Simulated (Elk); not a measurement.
Crystal: K2S.

```xyz
3
Lattice="0.0000 3.7069 3.7069 3.7069 0.0000 3.7069 3.7069 3.7069 0.0000" Properties=species:S:1:pos:R:3 pbc="T T T"
K     1.8535    1.8535    1.8535
K     5.5604    5.5604    5.5604
S     0.0000    0.0000    0.0000
```

The cell is a database's computed one.

Base run:

```yaml
Program: Elk 11.2.3 (patched build)
Functional: LDA
Potentials_or_basis: APW+lo
rgkmax: 8
k_mesh: 6 × 6 × 6
Occupations: fermi-dirac, width 0.05 eV
Spin: no spin polarisation
```

Its results: band gap on the k mesh 2.10 eV, indirect (least direct gap 2.30 eV).

Question: The run is repeated on the same cell with these changes: functional from LDA to PBEsol. What comes out?

Answer: Band gap on the k mesh 2.27 eV, indirect (least direct gap 2.47 eV).

Two timed runs behind this (inputs of 3 atoms) needed 11 s of wall time each, on 4 threads of Intel Xeon 6975P-C (Granite Rapids). The hosts were shared, so the times are rough.
